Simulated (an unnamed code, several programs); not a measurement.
An 8-atom cell of KAsF6 from a published structure, relaxed with r2SCAN in the unnamed code (plane waves, PAW): it is trigonal, R-3 (No. 148); conventional cell a = 7.304 Å, c = 7.171 Å, 13.80 Å³ an atom. K is surrounded by 12 F at 2.86–2.93 Å; As is surrounded by 6 F at 1.74 Å; F is surrounded by 1 As at 1.74 Å and 2 K at 2.86–2.93 Å. The cell was then scaled with its shape and fractional coordinates held, which makes it stiffer than a relaxed compression. Spin-unpolarised calculation; the starting structure is a published one, and the numbers are computed.

```csv
V (Å³/atom),E (meV/atom)
12.976,17.77
13.805,0.00
14.219,3.74
14.633,14.13
```

(1) Pass a cubic E = c₀ + c₁u + c₂u² + c₃u³, with u = V − 13.908 Å³, through these points.

(2) Where is the minimum, and what bulk modulus follows?

(3) Predict the energy and the pressure at the withheld volume, 13.390 Å³.

Answers

(1) c₀ = 0.24, c₁ = +4.632, c₂ = 22.279, c₃ = -3.0858 (meV and Å³).

(2) dE/du = 0 at u = -0.102, so V₀ = 13.81 Å³. B = V₀ d²E/dV² = 13.81 × (2c₂ + 6c₃u) = 13.81 × 46.442 = 641 meV/Å³, and 1 meV/Å³ is 0.16022 GPa: 103 GPa. A third-order Birch-Murnaghan fit to all five points gives 13.81 Å³ and 102 GPa.

(3) With u = -0.518: E ≈ 4.25 meV and P = −dE/dV ≈ +3.35 GPa. The run gives 4.21 meV and, from its stress, +3.33 GPa.

Run times: 5 of the runs behind this (r2SCAN single point; inputs of 8 atoms) needed 4.8 to 5.7 s of wall time each (median 5 s), on 2 threads of Arm Neoverse V2. Launch command: `dft run input.yaml --threads 2 --pin off --max-ram 3686MiB --backend cpu --events-out ev --progress --plain --runs-dir out`. The hosts were shared with other jobs. The unnamed code was a development build.
